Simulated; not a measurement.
ScHO₂ — 17O NMR of the central transition

Cell: a Materials Project structure (computed, not necessarily an observed phase).

```cif
data_ScHO2
_symmetry_space_group_name_H-M 'Pnma'
_symmetry_Int_Tables_number 62
_cell_length_a 10.3150
_cell_length_b 3.2196
_cell_length_c 4.7673
_cell_angle_alpha 90.000
_cell_angle_beta 90.000
_cell_angle_gamma 90.000
loop_
_atom_site_label
_atom_site_type_symbol
_atom_site_symmetry_multiplicity
_atom_site_Wyckoff_symbol
_atom_site_fract_x
_atom_site_fract_y
_atom_site_fract_z
Sc Sc 4 c 0.3557 0.2500 0.4276
H H 4 c 0.5925 0.2500 0.1140
O9 O 4 c 0.6941 0.2500 0.8186
O13 O 4 c 0.5598 0.2500 0.3090
```

One atom of each set is listed.

Level of theory: DFT, PBE, plane waves and PAW, scalar-relativistic, 420 eV cutoff, Γ-centred 2×6×4 k-points, Fermi–Dirac smearing 0.02 eV.

17O has I = 5/2 and Q = -25.58 mb (Pyykkö 2018); at 35.2 T its Larmor frequency is ν₀ = 203.3 MHz. Only the quadrupole interaction is simulated: positions count from each site's isotropic chemical shift, and J coupling is left out, as are shift anisotropy and dipolar coupling, which fast spinning averages.

Q: Give C_Q, η, the quadrupolar product P_Q = |C_Q|(1 + η²/3)^½, the second-order isotropic shift and the breadth of the pattern (fast magic-angle spinning) for each O site.

A: 

| site | first shell | C_Q (MHz) | η | P_Q (MHz) | δ_QIS (ppm) | breadth (kHz) |
| --- | --- | --- | --- | --- | --- | --- |
| O9 | 3 Sc at 2.06 Å; also 1 H at 1.76 Å | -0.372 | 0.78 | 0.407 | -0.0241 | 0.0112 |
| O13 | 1 H at 0.99 Å, 3 Sc at 2.18–2.22 Å; also 1 Sc at 3.25 Å | -5.68 | 0.04 | 5.68 | -4.69 | 2.07 |

δ_QIS = −(ν_Q²/30ν₀²)[I(I+1) − 3/4](1 + η²/3) × 10⁶ ppm with ν_Q = 3|C_Q|/[2I(2I−1)]; it falls as 1/B₀² in ppm, and the breadth as 1/B₀ in kHz.

At O13 V_zz points along its shortest bond, to H (within 2°).

The largest force is 0.3 eV/Å, so the atoms aren't at the calculated equilibrium and relaxing them would move these values.

The run behind this (16 atoms in its input) took 23 s on one thread of Arm Neoverse V1. The command was `dft run input.yaml --threads 1 --pin off --max-ram 2560MiB --backend cpu --events-out ev --progress --plain --runs-dir out`. The host was shared, and the program was a development build.
